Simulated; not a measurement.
**How far is PAW off for CaHCl?**

```
Ca H Cl
1.0
     3.85100    0.00000    0.00000
     0.00000    3.85100    0.00000
     0.00000    0.00000    6.86100
Ca H Cl
2 2 2
Direct
  0.00000 0.50000 0.14600
  0.50000 0.00000 0.85400
  0.00000 0.00000 0.00000
  0.50000 0.50000 0.00000
  0.00000 0.50000 0.69500
  0.50000 0.00000 0.30500
```

Atoms are numbered in the order listed.

The cell comes from COD entry 9009165, which wasn't checked; take it as a given geometry.

Levels of theory: DFT, PBE, PAW with the program's default frozen-core files, scalar-relativistic; DFT, PBE, all-electron PAW with datasets made for the crystal, scalar-relativistic; DFT, PBE, all-electron LAPW, scalar-relativistic.

For PAW: a Γ-centred 7×7×4 k mesh, Fermi–Dirac smearing of 0.02 eV, cutoff 420 eV, no spin polarisation. The crystal-made all-electron datasets (AE datasets) take a cutoff of 240 eV at this cell. LAPW targets a basis error of 1 meV/atom. The runs share mesh, smearing and spin set-up. Plane-wave (PAW) pressures include the program's estimate of the Pulay term.

Stress and pressure are positive in compression.

Levels count from the top of the valence band.

```json
{"quantity": "pressure (GPa)", "PAW": "4.02", "AE datasets": "4.01", "LAPW": "4.01"}
{"quantity": "stress xx (GPa)", "PAW": "3.11", "AE datasets": "3.10", "LAPW": "3.10"}
{"quantity": "stress zz (GPa)", "PAW": "5.82", "AE datasets": "5.82", "LAPW": "5.82"}
{"quantity": "force on Ca1, z (eV/Å)", "PAW": "1.145", "AE datasets": "1.143", "LAPW": "1.143"}
{"quantity": "force on Cl5, z (eV/Å)", "PAW": "-0.425", "AE datasets": "-0.425", "LAPW": "-0.425"}
{"quantity": "band gap (eV)", "PAW": "4.341", "AE datasets": "4.340", "LAPW": "4.340"}
{"quantity": "highest filled level at Γ (eV)", "PAW": "-0.909", "AE datasets": "-0.909", "LAPW": "-0.909"}
{"quantity": "lowest empty level at Γ (eV)", "PAW": "4.511", "AE datasets": "4.510", "LAPW": "4.510"}
{"quantity": "highest filled level at A (eV)", "PAW": "-1.015", "AE datasets": "-1.015", "LAPW": "-1.015"}
{"quantity": "lowest empty level at A (eV)", "PAW": "5.425", "AE datasets": "5.424", "LAPW": "5.424"}
```

PAW's pressure differs from the LAPW value by about 0.01 GPa or less.

Time and hardware: 3 timed runs behind this (inputs of 6 atoms) took 14 to 24 s of wall time each, on 2 threads of Arm Neoverse V1. Launch command: `dft run input.yaml --threads 2 --pin off --max-ram 6144MiB --backend cpu --events-out ev --progress --plain --runs-dir out`. The hosts were shared, and the program was a development build.
